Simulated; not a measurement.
Theory: DFT PBE, scalar-relativistic, plane waves, PAW. Settings: cutoff 420 eV, Γ-centred meshes spaced at most about 0.3 Å⁻¹, and about 0.25 Å⁻¹ or finer for metals (2π included), Gaussian smearing. No spin polarisation.

Each guess is relaxed in cell and atoms at zero pressure, on a coarse mesh first where it starts far from rest and then on a converged one. The steps can't lower the symmetry of the start, but it can rise. Energies are static (0 K, no zero-point motion).

This guess for BaB6 isn't its lowest structure:

```
Ba B
1.0
     4.12315    0.00000    0.00000
    -2.06158    3.57076    0.00000
     0.00000    0.00000    4.71990
Ba B
1 6
Cartesian
  0.0000 0.0000 0.0000
  1.1826 0.0000 2.3599
  -0.5913 1.0241 2.3599
  1.4703 2.5466 2.3599
  2.9406 0.0000 2.3599
  -1.4703 2.5466 2.3599
  0.5913 1.0241 2.3599
```

Q: Where does the relaxation end?

A: P6/mmm at 9.9 Å³/atom → P6/mmm at 16.8 Å³/atom. Conventional cell: a = 5.095 Å, c = 5.235 Å. Around Ba lie 12 B at 3.13 Å; B is surrounded by 3 B at 1.67–1.71 Å, 6 B at 2.93–2.96 Å and 2 Ba at 3.13 Å.

```
Ba B
1.0
     5.09498    0.00000    0.00000
    -2.54749    4.41238    0.00000
     0.00000    0.00000    5.23520
Ba B
1 6
Direct
  0.00000 0.00000 0.00000
  0.33583 0.00000 0.50000
  0.00000 0.33583 0.50000
  0.66417 0.66417 0.50000
  0.66417 0.00000 0.50000
  0.00000 0.66417 0.50000
  0.33583 0.33583 0.50000
```

Q: Compare it with the lowest BaB6 structure at this level.

A: It lies 0.93 eV/atom above the lowest of the 5 forms computed, a structure that the Crystallography Open Database (COD) lists. Space group Pm-3m (No. 221), cubic, a = 4.269 Å. Ba is surrounded by 24 B at 3.14 Å; around B lie 5 B at 1.75–1.78 Å, 1 B at 2.52 Å and 4 Ba at 3.14 Å. That form has 11.1 Å³/atom and no gap on its mesh, nor has the guess's end. Counting B atoms around Ba (those within 1.25 times the shortest such distance or 1.15 times the sum of covalent radii), the guess's end has Ba 12 and the lowest form has Ba 24. The guess's end holds B–B nets (shortest 1.67 Å); the lowest form holds B–B bonds in all directions (shortest 1.75 Å).

Some types were kept out of the candidates beforehand, so the set may lack a known form.
